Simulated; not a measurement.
Relaxing TiS

Theory: DFT PBEsol, scalar-relativistic, plane waves, PAW. Run with 420 eV cutoff, 15×15×14 k-mesh, Gaussian smearing of 0.10 eV, no spin polarisation.

What was changed: relaxed at -2 GPa.

Input:

```yaml
crystal:
  lattice:
    - [3.2411815514, 0.0, 0.0]
    - [-1.6205907757, 2.8069455618, 0.0]
    - [0.0, 0.0, 3.2059172516]
  atoms:
    - { symbol: Ti, position: [0.6666666667, 0.3333333333, 0.0] }
    - { symbol: S, position: [0.0, 0.0, 0.5] }
basis:
  ecutwfc: 420
kpoints:
  mp_grid: { grid: [15, 15, 14] }
hamiltonian:
  xc: pbesol
scf:
  occupations: { method: gaussian, width: 0.1 }
output:
  forces: true
  stress: true
  eigenvalues: true
relax:
  adjacent_minimum: "off"
  f_tol: 0.008
  max_steps: 50
  cell: { stress_tol: 0.08, p_target: -2.0 }
```

F is the free energy. Steps run on the plane waves of an earlier cell, but the last one, and at times one on the way, on a freshly chosen basis, so a repeated geometry can differ a little in energy. The relaxation lowers the enthalpy F + PV at the target pressure, so F itself can rise.

Steps:

```json
{"step": "1", "F − F(1) (eV)": "0.0000", "largest force component (eV/Å)": "0.000", "V (Å³/atom)": "14.583", "P (GPa)": "-2.93"}
{"step": "2", "F − F(1) (eV)": "-0.0022", "largest force component (eV/Å)": "0.000", "V (Å³/atom)": "14.518", "P (GPa)": "-2.18"}
{"step": "3", "F − F(1) (eV)": "-0.0029", "largest force component (eV/Å)": "0.000", "V (Å³/atom)": "14.493", "P (GPa)": "-1.96"}
{"step": "4", "F − F(1) (eV)": "-0.0029", "largest force component (eV/Å)": "0.000", "V (Å³/atom)": "14.493", "P (GPa)": "-1.96"}
```

Relaxed structure:

```yaml
crystal:
  lattice:
    - [3.23662, 0.00000, 0.00000]
    - [-1.61831, 2.80299, 0.00000]
    - [0.00000, 0.00000, 3.19499]
  atoms:
    - { symbol: Ti, position: [0.66667, 0.33333, 0.00000] }
    - { symbol: S, position: [0.00000, 0.00000, 0.50000] }
```

It takes space group P-6m2 (No. 187, hexagonal). The conventional cell has a = 3.237 Å, b = 3.237 Å, c = 3.195 Å, α = 90.00°, β = 90.00°, γ = 120.00°. Ti (site symmetry -6m2) has 6 S at 2.46 Å as nearest neighbours. Around S (site symmetry -6m2) lie 6 Ti at 2.46 Å.

The run converged. The run took roughly 30 core-seconds.